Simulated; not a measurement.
# SnS: from bands to localised orbitals, part 3 of 4

Aim: build maximally localised Wannier functions for SnS from several sets of trial orbitals, and check spreads and centres, and how well the models interpolate the bands. Plan: PBE, anion s p, 2×4×4; PBE, anion s p, 2×6×6; PBE, anion p, 2×4×4; PBE, all s p, disentangled, 2×4×4; PBE, cation s and anion p, disentangled, 2×4×4; r2SCAN, anion s p, 2×4×4; r2SCAN, anion p, 2×4×4 (level, trial orbitals, Wannier mesh).

Plane waves, PAW; no spin-orbit coupling unless a run is so named. Earlier steps stand in the parts before.

**5. PBE, all s p, disentangled, 2×4×4**

input.yaml reads:

```yaml
crystal:
  lattice:
    - [11.2184901763, 0.0, 0.0]
    - [0.0, 3.9617506888, 0.0]
    - [0.0, 0.0, 4.433476681]
  atoms:
    - { symbol: Sn, position: [0.119182331, 0.25, 0.1258110812] }
    - { symbol: Sn, position: [0.380817669, 0.75, 0.6258110812] }
    - { symbol: Sn, position: [0.619182331, 0.25, 0.3741889188] }
    - { symbol: Sn, position: [0.880817669, 0.75, 0.8741889188] }
    - { symbol: S, position: [0.8494992915, 0.25, 0.4871020043] }
    - { symbol: S, position: [0.6505007085, 0.75, 0.9871020043] }
    - { symbol: S, position: [0.3494992915, 0.25, 0.0128979957] }
    - { symbol: S, position: [0.1505007085, 0.75, 0.5128979957] }
kpoints:
  mp_grid: { grid: [2, 6, 4] }
  band_path:
    path:
      - [[0.0, 0.0, 0.0], [0.5, -1.883587866266e-34, 2.899908961791e-35], [0.5, 0.5, 3.241226934077e-34], [-3.543836463236e-50, 0.5, 2.951236037897e-34], [0.0, 0.0, 0.0], [-5.083862540407e-51, -6.736888829646e-51, 0.5], [0.5, -1.883587866266e-34, 0.5], [0.5, 0.5, 0.5], [8.528416350241e-51, 0.5, 0.5], [-5.083862540407e-51, -6.736888829646e-51, 0.5]]
      - [[0.5, -1.883587866266e-34, 2.899908961791e-35], [0.5, -1.883587866266e-34, 0.5]]
      - [[-3.543836463236e-50, 0.5, 2.951236037897e-34], [8.528416350241e-51, 0.5, 0.5]]
      - [[0.5, 0.5, 3.241226934077e-34], [0.5, 0.5, 0.5]]
    npoints: 10
hamiltonian:
  xc: pbe
scf:
  occupations: { method: fixed }
  n_extra_bands: 32
output:
  forces: false
  stress: false
  eigenvalues: true
  wannier:
    kmesh: [2, 4, 4]
    projections:
      - { species: S, l: s, shell: 3 }
      - { species: S, l: p, shell: 3 }
      - { species: Sn, l: s, shell: 5 }
      - { species: Sn, l: p, shell: 5 }
    minimise: true
    write_hr: true
    conv_tol: 1.0e-08
    max_iter: 3000
    disentanglement: { window: [-18.03, 24.85], frozen_window: [-0.03, 10.35] }
  write_density: true
  write_potential: true
  elf: true
  volumetric_format: npy
```

The run is started by

```console
> dft run input.yaml --threads 4 --pin off --max-ram 5529MiB --backend cpu --events-out ev --progress --plain --runs-dir out
```

Output:

```text
Warning: RAYON_NUM_THREADS=4 ignored (pool sized by the plan → 4); use --threads N
scf.n_extra_bands = 32 over 40 filled bands (N_el = 80.0): the run solves 72 bands
Engine: dft, aarch64-unknown-linux-gnu
Pseudopotentials: kind: paw
Pseudopotential: Sn, paw, valence charge 14, recommended cutoff 420 eV (normal), Sn.paw
Pseudopotential: S, paw, valence charge 6, recommended cutoff 420 eV (normal), S.paw
Functional definition: PBE
  parameter kappa = 0.804
  parameter beta = 0.06672455060314922
  exchange = pbe_x(kappa = kappa, mu = beta*pi^2/3)
  correlation = pbe_c(beta = beta)
Crystal: 8 atoms, lattice volume = 197.045 Å³
Basis set: ecut = 420 eV, 3835 PW (Γ)
Bands: 72, of which v1, the nominal top of the filled ones, is band 40 counted from 1 (39 counted from 0)
Symmetry: 8 space group operations
Space group: Pnma (ITA 62), of the structure as read, at distance tolerance 5.8e-5 Å
k-points: 24 of 48
Non-local potential: Sn, projectors of the file, l = 0: 2, l = 1: 2, l = 2: 2, l = 3: 2
Non-local potential: S, projectors of the file, l = 0: 2, l = 1: 2, l = 2: 2
PAW form: soft (Blöchl's): semilocal exchange-correlation on the pseudo side does not see the compensation charge
PAW one-centre angular grid: Sn, 590 points (default); XC on 64 Gauss nodes
PAW one-centre angular grid: S, 110 points (default); XC on 64 Gauss nodes
Initial density: superposition of atomic densities (neutral atoms: chi_scale 0, normalization atom), corrected by the library's trained network
Initial wavefunctions: pseudopotential atomic-orbital guess
Functional: x = pbe(κ = 0.804, μ = 0.2195149727645171), c = pbe(β = 0.06672455060314922)
SCF iter   1: F=—  HF=-27708.681114 eV  |F-HF|=—  |Δ(HF+E_count)|=         —  Δρ=1.69e-3  dr2=9.83e-3  ethr=1.77e-3  ⟨swp⟩=4.3  Hψ=5972  notcnv=0  defer=678
preconditioner: auto → Resta (q_TF=auto, 2.348 Å⁻¹)  ε∞=2.2  [insulator: Δε(μ)=0.871 eV  Ē_g=21.205 eV  n_scr=48 (ndim 8)  ℏωp=23.7 eV  f_vac=0.000  ε∞_Penn≈2.2]
SCF iter   2: F=—  HF=-27708.676968 eV  |F-HF|=—  |Δ(HF+E_count)|=   4.15e-3  Δρ=6.91e-4  dr2=6.80e-4  ethr=1.23e-5  ⟨swp⟩=2.4  Hψ=3045  notcnv=0  defer=718
SCF iter   3: F=—  HF=-27708.677266 eV  |F-HF|=—  |Δ(HF+E_count)|=   2.98e-4  Δρ=3.51e-4  dr2=1.55e-4  ethr=8.50e-7  ⟨swp⟩=3.0  Hψ=2101  notcnv=0  defer=714
SCF iter   4: F=—  HF=-27708.677485 eV  |F-HF|=—  |Δ(HF+E_count)|=   2.19e-4  Δρ=7.08e-5  dr2=7.52e-6  ethr=1.94e-7  ⟨swp⟩=2.0  Hψ=1518  notcnv=0  defer=679
SCF iter   5: F=—  HF=-27708.677495 eV  |F-HF|=—  |Δ(HF+E_count)|=   1.04e-5  Δρ=1.39e-5  dr2=4.61e-7  ethr=9.40e-9  ⟨swp⟩=2.0  Hψ=2074  notcnv=0  defer=637
SCF iter   6: F=-27708.677496 eV  HF=-27708.677495 eV  |F-HF|=5.04e-8  |Δ(HF+E_count)|=   1.05e-7  Δρ=5.06e-6  dr2=3.91e-8  ethr=1.25e-10  ⟨swp⟩=15.5  Hψ=11900  notcnv=0
SCF 1 converged in 6 iterations: F = -27708.677496 eV  dr2 = 3.91e-8
NSCF: frozen V_eff on 124 k-points
NSCF: frozen V_eff on 20 k-points
the Wannier pass solved 20 of the 32 points of its mesh, and has the states at the others by symmetry: states obtained by the crystal's operations at points that were solved too leave a residual of 3.27e-13 eV (read by the count's bands and the next), within 1.67e-5 eV
NSCF: frozen V_eff on 20 k-points
the Wannier pass solved 20 of the 32 points of its mesh, and has the states at the others by symmetry: states obtained by the crystal's operations at points that were solved too leave a residual of 4.32e-13 eV (read by the count's bands and the next), within 1.67e-5 eV
SCF converged after 6 iterations
Free energy (F): -27708.677496 eV
Harris-Foulkes:  -27708.677495 eV  (|F-HF|=5.04e-8)
Internal energy: -27708.677496 eV  (E = F + TS)
E sigma→0 (E₀):  -27708.677496 eV
Fermi energy:    7.969110 eV
--- Per-component energies (eV) ---
  E_band       = -422.541383
  E_kinetic    = 1169.013566
  E_local      = -4385.554536  (includes V_loc(G=0)·N_el)
  E_nonlocal   = -16.113311
  E_hartree    = 2485.346184
  E_xc         = -1921.019511
  E_vxc        = -735.633723  (∫ρ·V_xc dr)
  E_paw        = -18936.828720  (= ΣΔE_a)
  E_vpaw       = -1424.943633  (= ΣTr[D̂ρ^β])
  E_aug_tail   = 0.000005  (compensation charges beyond the density's cutoff)
  E_ewald      = -6103.521173
  E_smearing   = -0.000000  (= −TS)
  E_closure    = -0.000000  (closes the sum)
  Σ components = -27708.677496   (vs F -27708.677496, Δ=0.00e0)
--- Band table (eV; the first three rows and the last of 24) ---
  k-point 0: bands = ["-13.2491", "-13.2325", "-13.2268", "-13.2180", "-13.2136", "-13.2085", "-13.2082", "-13.2030", "-13.1957", "-13.1941", "-13.1928", "-13.1820", "-13.1785", "-13.1753", "-13.1518", "-13.1503", "-13.1403", "-13.1379", "-13.1362", "-13.1252", "-5.7736", "-5.4695", "-4.5319", "-4.0730", "0.7614", "1.7667", "2.5126", "3.3496", "3.4128", "4.3736", "4.6113", "4.6833", "4.7498", "4.9781", "5.6959", "5.9155", "6.1638", "6.9690", "7.1710", "7.6220", "9.0987", "10.7903", "10.9011", "10.9541", "11.2405", "11.7506", "11.9227", "12.9748", "12.9872", "13.4490", "13.6136", "14.1830", "14.4081", "14.7612", "15.1003", "15.4518", "15.4531", "16.5054", "16.5397", "16.6016", "16.9574", "16.9613", "17.1167", "17.1760", "18.1610", "18.4348", "18.5258", "18.7870", "19.0490", "19.1981", "19.5244", "19.6463"]
  k-point 1: bands = ["-13.2447", "-13.2303", "-13.2286", "-13.2193", "-13.2160", "-13.2126", "-13.2085", "-13.2045", "-13.1909", "-13.1896", "-13.1871", "-13.1832", "-13.1776", "-13.1745", "-13.1521", "-13.1479", "-13.1422", "-13.1411", "-13.1344", "-13.1267", "-5.5125", "-5.2267", "-4.5611", "-4.1984", "0.1588", "1.4025", "1.4755", "2.4279", "3.3079", "4.8609", "4.9318", "5.2575", "5.5166", "5.7697", "5.7997", "6.1638", "6.6002", "6.8447", "7.5584", "7.7759", "9.5431", "9.5579", "10.4963", "10.7879", "10.8219", "11.1693", "11.8112", "12.1566", "12.5676", "12.9109", "13.1789", "13.6624", "14.2079", "15.0303", "15.2588", "15.5034", "15.5094", "15.9207", "16.8676", "16.9682", "17.3709", "17.8941", "18.1325", "18.7017", "19.0484", "19.2105", "19.4328", "19.6815", "19.6858", "20.2064", "20.7923", "20.9044"]
  k-point 2: bands = ["-13.2353", "-13.2353", "-13.2245", "-13.2245", "-13.2173", "-13.2173", "-13.2077", "-13.2077", "-13.1867", "-13.1867", "-13.1803", "-13.1803", "-13.1769", "-13.1769", "-13.1483", "-13.1483", "-13.1443", "-13.1443", "-13.1305", "-13.1305", "-4.9225", "-4.9225", "-4.6592", "-4.6592", "0.1509", "0.1509", "1.4408", "1.4408", "4.2604", "4.2604", "5.6045", "5.6045", "5.8447", "5.8447", "6.2680", "6.2680", "6.9943", "6.9943", "7.9555", "7.9555", "9.5761", "9.5761", "10.0917", "10.0917", "10.4680", "10.4680", "11.0965", "11.0965", "11.9091", "11.9091", "13.8689", "13.8689", "15.6275", "15.6275", "15.9788", "15.9788", "16.4628", "16.4628", "17.0738", "17.0738", "17.7892", "17.7892", "18.2790", "18.2790", "18.7810", "18.7810", "19.4221", "19.4221", "19.9826", "19.9826", "20.3136", "20.3136"]
  k-point 23: bands = ["-13.2419", "-13.2419", "-13.2419", "-13.2419", "-13.2037", "-13.2037", "-13.2037", "-13.2037", "-13.1865", "-13.1865", "-13.1865", "-13.1865", "-13.1615", "-13.1615", "-13.1615", "-13.1615", "-13.1297", "-13.1297", "-13.1297", "-13.1297", "-4.2777", "-4.2777", "-4.2777", "-4.2777", "1.1736", "1.1736", "1.1736", "1.1736", "3.5324", "3.5324", "3.5324", "3.5324", "4.2097", "4.2097", "4.2097", "4.2097", "6.4661", "6.4661", "6.4661", "6.4661", "10.6639", "10.6639", "10.6639", "10.6639", "12.4202", "12.4202", "12.4202", "12.4202", "14.5077", "14.5077", "14.5077", "14.5077", "15.2898", "15.2898", "15.2898", "15.2898", "17.5287", "17.5287", "17.5287", "17.5287", "18.8698", "18.8698", "18.8698", "18.8698", "20.0315", "20.0315", "20.0315", "20.0315", "20.6409", "20.6409", "20.6409", "20.6409"]
Wannier search: line search 1 of at most 3000: gauge-dependent spread (as the search counts it) 19.5922320 Å², largest recent change 4.7e0 Å² and fall left 2.0e-2 Å² against conv_tol 1.0e-8 Å², 0 stops escaped
```

Wall time 86 s (4 threads of Arm Neoverse N1, shared host); peak memory 1.2 GiB.

The windows are typed on the program's own energy scale, on which the last band filled by count tops at 8.02 eV.

The head of wannier.spreads.toml:

```toml
omega_i_ang2 = 39.963899294917155
omega_d_ang2 = 0.049960622507037145
omega_od_ang2 = 8.464659377561677
omega_total_ang2 = 48.47851929498587
least_projectability = 0.8559331186469729
b_vectors_match_mmn = true
n_iter = 40
converged = true
rejected_fitted_steps = 1
dis_converged = true
dis_n_iter = 201
dis_n_moved = 0
dis_level_miss = 0.013181909231783789
```

The functions (centres in Å, on-site energies from the top of the filled bands):

```csv
n,x,y,z,spread (Å²),on-site (eV),nearest atoms,distance (Å)
1,9.246,0.990,2.567,1.129,-4.323,S5,0.50
2,7.582,2.971,4.784,1.129,-4.323,S6,0.50
3,3.637,0.990,-0.350,1.129,-4.323,S7,0.50
4,1.972,2.971,1.867,1.129,-4.323,S8,0.50
5,9.429,0.567,1.878,1.103,-3.796,S5,0.52
6,10.048,0.990,2.291,1.140,-3.829,S5,0.53
7,9.429,1.414,1.878,1.103,-3.796,S5,0.52
8,7.399,2.548,4.095,1.103,-3.796,S6,0.52
9,6.780,2.971,4.507,1.140,-3.829,S6,0.53
10,7.399,3.395,4.095,1.103,-3.796,S6,0.52
11,3.820,0.567,0.339,1.103,-3.796,S7,0.52
12,4.439,0.990,-0.074,1.140,-3.829,S7,0.53
13,3.820,1.414,0.339,1.103,-3.796,S7,0.52
14,1.790,3.395,2.555,1.103,-3.796,S8,0.52
15,1.171,2.971,2.143,1.140,-3.829,S8,0.53
16,1.790,2.548,2.555,1.103,-3.796,S8,0.52
17,1.791,0.990,1.016,1.980,-0.001,Sn1,0.65
18,3.818,2.971,3.233,1.980,-0.001,Sn2,0.65
19,7.401,0.990,1.201,1.980,-0.001,Sn3,0.65
20,9.427,2.971,3.417,1.980,-0.001,Sn4,0.65
21,1.417,0.383,0.107,1.891,0.185,Sn1,0.76
22,0.654,0.990,0.822,1.882,0.153,Sn1,0.73
23,1.417,1.598,0.107,1.891,0.185,Sn1,0.76
24,4.192,2.364,2.324,1.891,0.185,Sn2,0.76
```
(8 more functions)

The largest hoppings ⟨m, 0|H|n, R⟩, one of each Hermitian pair (signs follow the phases of the functions):

```csv
m,n,R,distance (Å),t (eV)
2,9,0 0 0,0.85,2.678
3,12,0 0 0,0.85,-2.678
4,15,0 0 0,0.85,2.678
1,6,0 0 0,0.85,-2.678
1,7,0 0 0,0.83,-2.660
2,8,0 0 0,0.83,2.660
3,11,0 0 0,0.83,-2.660
4,14,0 0 0,0.83,-2.660
4,16,0 0 0,0.83,2.660
3,13,0 0 0,0.83,-2.660
2,10,0 0 0,0.83,-2.660
1,5,0 0 0,0.83,2.660
8,9,0 0 0,0.86,-2.545
6,7,0 0 0,0.86,-2.545
```

Interpolated bands at the corners of the path, eV from the top of the filled bands (the lowest 24 left out):

```csv
point,e25,e26,e27,e28,e29,e30,e31,e32
Γ,3.67,3.91,5.17,5.18,5.20,5.76,5.81,6.55
X,4.25,4.25,4.30,4.30,5.88,5.88,6.13,6.13
S,2.76,2.76,2.76,2.76,4.49,4.49,4.49,4.49
Y,2.29,2.29,3.20,3.20,4.12,4.12,5.26,5.26
Γ,3.67,3.91,5.17,5.18,5.20,5.76,5.81,6.55
Z,2.47,2.47,3.19,3.19,4.25,4.25,6.24,6.24
U,2.52,2.52,3.72,3.72,4.22,4.22,5.83,5.83
R,4.86,4.86,4.86,4.86,6.68,6.68,6.68,6.68
T,5.35,5.35,5.42,5.42,5.92,5.92,6.89,6.89
Z,2.47,2.47,3.19,3.19,4.25,4.25,6.24,6.24
X,4.25,4.25,4.30,4.30,5.88,5.88,6.13,6.13
U,2.52,2.52,3.72,3.72,4.22,4.22,5.83,5.83
Y,2.29,2.29,3.20,3.20,4.12,4.12,5.26,5.26
T,5.35,5.35,5.42,5.42,5.92,5.92,6.89,6.89
S,2.76,2.76,2.76,2.76,4.49,4.49,4.49,4.49
R,4.86,4.86,4.86,4.86,6.68,6.68,6.68,6.68
```

Along the path each interpolated band stays within 0.05, 0.04, 0.03, 0.03, 0.02, 0.02, 0.01, 0.02, 0.04, 0.05, 0.06, 0.06 and so on, 0.77 at most for the rest, eV of the nearest computed level, from the lowest band up; bands outside the frozen window needn't match, and between the mesh's points a coarse mesh lets the others stray too.

(Continued in part 4 of 4.)
